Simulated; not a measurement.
# WSeS: notebook, part 2 of 2

## 4. Band structure, PBEsol+U

Contents of input.yaml:

```yaml
crystal:
  lattice:
    - [3.2478306547, 0.0, 0.0]
    - [-1.6239153274, 2.8127038542, 0.0]
    - [0.0, 0.0, 22.77338267]
  atoms:
    - { symbol: W, position: [0.3333333333, 0.6666666667, 0.4513228] }
    - { symbol: W, position: [0.0, 0.0, 0.15054715] }
    - { symbol: Se, position: [0.0, 0.0, 0.37720394] }
    - { symbol: Se, position: [0.0, 0.0, 0.52538137] }
    - { symbol: S, position: [0.3333333333, 0.6666666667, 0.21810246] }
    - { symbol: S, position: [0.3333333333, 0.6666666667, 0.08304627] }
hamiltonian:
  xc: pbesol
  pseudopotentials: { kind: paw }
  hubbard: { sites: [{ species: W, l: d, u_eff: 2.0 }] }
kpoints:
  mp_grid: { grid: [9, 9, 2] }
  band_path:
    path:
      - [[0.0, 0.0, 0.0], [0.5, 0.0, 0.0], [0.3333333333, 0.3333333333, 0.0], [0.0, 0.0, 0.0], [0.0, 0.0, 0.5], [0.5, 0.0, 0.5], [0.3333333333, 0.3333333333, 0.5], [0.0, 0.0, 0.5]]
      - [[0.5, 0.0, 0.5], [0.5, 0.0, 0.0]]
      - [[0.3333333333, 0.3333333333, 0.0], [0.3333333333, 0.3333333333, 0.5]]
    npoints: 14
scf:
  occupations: { method: fermi_dirac, width: 0.05 }
  n_extra_bands: 15
output:
  forces: true
  stress: true
  eigenvalues: true
  fatbands: false
```

Potentials or basis: built-in PAW.

Run with:

```
> dft run input.yaml --threads 2 --pin off --max-ram 5632MiB --backend cpu --events-out ev --progress --plain --runs-dir out
```

Standard output:

```text
Warning: RAYON_NUM_THREADS=2 ignored (pool sized by the plan → 2); use --threads N
W: projections on atomic orbitals take those of the free atom [Kr 4d10 4f14] 5s2 5p6 5d4 6s2, of charge +0.00 (hamiltonian.pseudopotentials.projection_atoms); the dataset's partial waves leave at most 6.5e-5 of an orbital's norm unspanned inside its sphere
Se: projections on atomic orbitals take those of the free atom [Ar] 3d10 4s2 4p4, of charge +0.00 (hamiltonian.pseudopotentials.projection_atoms); the dataset's partial waves leave at most 2.3e-6 of an orbital's norm unspanned inside its sphere
S: projections on atomic orbitals take those of the free atom [Ne] 3s2 3p4, of charge +0.00 (hamiltonian.pseudopotentials.projection_atoms); the dataset's partial waves leave at most 1.6e-7 of an orbital's norm unspanned inside its sphere
[... 79 lines left out ...]
        0.000000       0.000000      -0.638236
  P = ⅓ Tr σ = -1.5554 GPa (-15.554 kbar)
--- Band table (eV; the first three rows and the last of 24) ---
  k-point 0: bands = ["-70.3747", "-69.5306", "-43.2119", "-43.2119", "-43.2072", "-43.2072", "-43.1809", "-43.1809", "-43.1746", "-43.1746", "-43.1682", "-43.1612", "-34.5990", "-34.5235", "-34.5235", "-33.8423", "-33.6668", "-33.6668", "-10.9654", "-10.6150", "-9.3634", "-9.2355", "-2.6004", "-2.0533", "0.5840", "0.5840", "1.5254", "1.8847", "1.8847", "2.0449", "2.0449", "2.2427", "3.2858", "3.2858", "3.6032", "4.0129", "6.4169", "6.4169", "6.6282", "6.6282", "7.4767", "7.4767", "7.5993", "7.5993", "8.4189", "8.8938", "9.2618", "9.7642", "10.8335", "11.7967", "11.9385"]
  k-point 1: bands = ["-70.3747", "-69.5306", "-43.2119", "-43.2119", "-43.2072", "-43.2072", "-43.1809", "-43.1809", "-43.1746", "-43.1746", "-43.1682", "-43.1612", "-34.5990", "-34.5235", "-34.5235", "-33.8423", "-33.6668", "-33.6668", "-10.9654", "-10.6150", "-9.3634", "-9.2355", "-2.6004", "-2.0533", "0.5840", "0.5840", "1.5254", "1.8847", "1.8847", "2.0449", "2.0449", "2.2427", "3.2858", "3.2858", "3.6032", "4.0129", "6.4169", "6.4169", "6.6282", "6.6282", "7.4767", "7.4767", "7.5993", "7.5993", "8.4241", "8.8692", "9.2902", "9.7628", "10.8177", "11.7784", "11.9279"]
  k-point 2: bands = ["-70.3731", "-69.5290", "-43.2119", "-43.2113", "-43.2072", "-43.2065", "-43.1811", "-43.1809", "-43.1749", "-43.1747", "-43.1679", "-43.1609", "-34.5932", "-34.5561", "-34.5311", "-33.8357", "-33.6990", "-33.6742", "-10.7775", "-10.4199", "-9.2639", "-9.1662", "-2.3778", "-1.8045", "0.1185", "0.7693", "0.9771", "1.4914", "1.6041", "1.6323", "2.2372", "2.3727", "2.9676", "3.2168", "3.5420", "3.8421", "6.2823", "6.2999", "6.4551", "6.7710", "6.8864", "7.1198", "7.3540", "7.7885", "9.1149", "9.3334", "9.6519", "10.4536", "11.1364", "12.0941", "12.6479"]
  k-point 23: bands = ["-70.3603", "-69.5163", "-43.2095", "-43.2086", "-43.2046", "-43.2039", "-43.1828", "-43.1821", "-43.1763", "-43.1759", "-43.1655", "-43.1583", "-34.7286", "-34.6986", "-34.5430", "-33.8687", "-33.8397", "-33.7786", "-8.7398", "-8.4662", "-8.1383", "-8.0754", "-1.9447", "-1.6424", "-1.1800", "-1.0748", "-0.7776", "-0.2383", "-0.1629", "0.4648", "0.6274", "0.9126", "1.5157", "1.9065", "3.5555", "4.3019", "4.9946", "6.0481", "6.9456", "7.2827", "7.5237", "7.9184", "8.8832", "9.4917", "10.1296", "10.3116", "10.4088", "11.1010", "12.8779", "12.9563", "14.1780"]
Occupation matrices written to <dir>
```

bands.tsv:

```text
# k_distance	band_0	band_1	band_2	band_3	band_4	band_5	band_6	band_7	band_8	band_9	band_10	band_11	band_12	band_13	band_14	band_15	band_16	band_17	band_18	band_19	band_20	band_21	band_22	band_23	band_24	band_25	band_26	band_27	band_28	band_29	band_30	band_31	band_32	band_33	band_34	band_35	band_36	band_37	band_38	band_39	band_40	band_41	band_42	band_43	band_44	band_45	band_46	band_47	band_48	band_49	band_50
[... 149 lines left out ...]
6.516868	-75.008862	-74.164804	-47.857976	-47.857093	-47.853081	-47.852406	-47.831280	-47.830675	-47.824838	-47.824397	-47.814005	-47.806834	-39.377099	-39.347139	-39.191479	-38.517274	-38.488188	-38.427148	-13.388285	-13.114709	-12.786862	-12.723942	-6.593248	-6.290889	-5.828486	-5.723303	-5.426166	-4.886815	-4.811396	-4.183723	-4.021124	-3.735970	-3.132875	-2.742075	-1.093004	-0.346593	0.346108	1.399605	2.297094	2.634220	2.875220	3.269888	4.234680	4.843157	5.481120	5.663117	5.760240	6.452425	8.229411	8.307728	9.529480
```

occupation_matrices:

```text
# The occupation matrices of the corrected shells as a run of the program 0.0.0 ended. An entry of
# hamiltonian.hubbard.sites starts from them by `starting_ns: <path of this file>`, where that key's refused
# combinations let it.
[... 31 lines left out ...]
  site1_d:
    matrix:
      - [0.5663852250159649, 2.153204660477626e-20, 4.924069539685066e-21, -1.8876408622750823e-17, 3.491405145414147e-18]
      - [2.8308310182810664e-20, 0.4432470869330512, 2.0718116775206428e-17, -1.0674264612402488e-15, 4.003281536356161e-5]
      - [7.182824065696533e-21, 2.823525183777259e-17, 0.44324708693305126, 4.003281536356162e-5, 1.0674947150848783e-15]
      - [-1.8876408622750823e-17, -1.0674264612402488e-15, 4.003281536356162e-5, 0.5030538095867634, 3.72951472643637e-17]
      - [1.1784405107784039e-18, 4.003281536356161e-5, 1.0674811625577223e-15, 4.018635305765838e-17, 0.5030538095867633]
```

It took 22 s on 2 threads of Intel Xeon 6975P-C (Granite Rapids), shared host; peak memory 1.5 GiB.

Results:

| Property | Result |
| --- | --- |
| Free energy | -33130.7308 eV |
| Largest force | 0.110 eV/Å |
| Band gap on the k mesh | 0.69 eV, direct |
| Band gap along the path | 0.69 eV, direct |

Forces in eV/Å, atoms in the order of the input:
```
W    0.000  0.000 -0.014
W    0.000  0.000  0.011
Se   0.000  0.000  0.081
Se   0.000  0.000 -0.099
S    0.000  0.000 -0.089
S    0.000  0.000  0.110
```

Stress tensor (GPa, compression positive):
```
-2.01  0.00  0.00
 0.00 -2.01  0.00
 0.00  0.00 -0.64
```

Levels at the corners of the path, in eV from the valence-band top:
```csv
point,band 32,band 33,band 34,band 35,band 36,band 37,band 38,band 39,band 40,band 41
Γ,-2.06,-1.02,-1.02,-0.70,-0.29,2.12,2.12,2.33,2.33,3.17
M,-2.23,-2.12,-1.59,-1.06,-0.74,1.85,2.27,2.62,2.85,3.30
K,-3.39,-2.79,-2.40,-0.75,0.00,0.69,1.75,2.64,2.98,3.22
Γ,-2.06,-1.02,-1.02,-0.70,-0.29,2.12,2.12,2.33,2.33,3.17
A,-2.06,-1.02,-1.02,-0.70,-0.29,2.12,2.12,2.33,2.33,3.17
L,-2.23,-2.12,-1.59,-1.06,-0.74,1.85,2.27,2.62,2.85,3.30
H,-3.39,-2.79,-2.40,-0.75,0.00,0.69,1.75,2.64,2.98,3.22
A,-2.06,-1.02,-1.02,-0.70,-0.29,2.12,2.12,2.33,2.33,3.17
L,-2.23,-2.12,-1.59,-1.06,-0.74,1.85,2.27,2.62,2.85,3.30
M,-2.23,-2.12,-1.59,-1.06,-0.74,1.85,2.27,2.62,2.85,3.30
K,-3.39,-2.79,-2.40,-0.75,0.00,0.69,1.75,2.64,2.98,3.22
H,-3.39,-2.79,-2.40,-0.75,0.00,0.69,1.75,2.64,2.98,3.22
```

Eigenvalues of the final occupation matrices:
| site | spin | trace | eigenvalues |
| --- | --- | --- | --- |
| site 1 | 1 | 2.53 | 0.47 0.47 0.52 0.52 0.56 |
| site 2 | 1 | 2.46 | 0.44 0.44 0.50 0.50 0.57 |

Caveat: spin-orbit coupling is left out, which moves the levels of the heavy elements; the PAW data sets come from PBE, with cores solved anew for the run's functional, which leaves a small shift of forces and pressure.

## 5. Summary

| level | U | hubbard projectors | double counting | gap on the mesh (eV) | largest force (eV/Å) |
| --- | --- | --- | --- | --- | --- |
| PBEsol | - | - | - | 0.79 | 0.12 |
| PBEsol+U | W d U = 1 eV | ortho-atomic (the default) | fll (the default) | 0.75 | 0.12 |
| PBEsol+U | W d U = 2 eV | ortho-atomic (the default) | fll (the default) | 0.69 | 0.11 |

Alike in all rows: task band structure; potentials or basis built-in PAW; no spin polarisation; cell as given; k mesh 9 × 9 × 2; cutoff (eV) 420; smearing fermi-dirac 0.05 eV.

On the cell as given the gap runs from 0.69 eV (PBEsol+U) to 0.79 eV (PBEsol).

Caveats: spin-orbit coupling is left out, which moves the levels of the heavy elements; the PAW data sets come from PBE, with cores solved anew for the run's functional, which leaves a small shift of forces and pressure.

Total energies depend on the potentials used, so only differences within one code and one set of settings carry meaning.
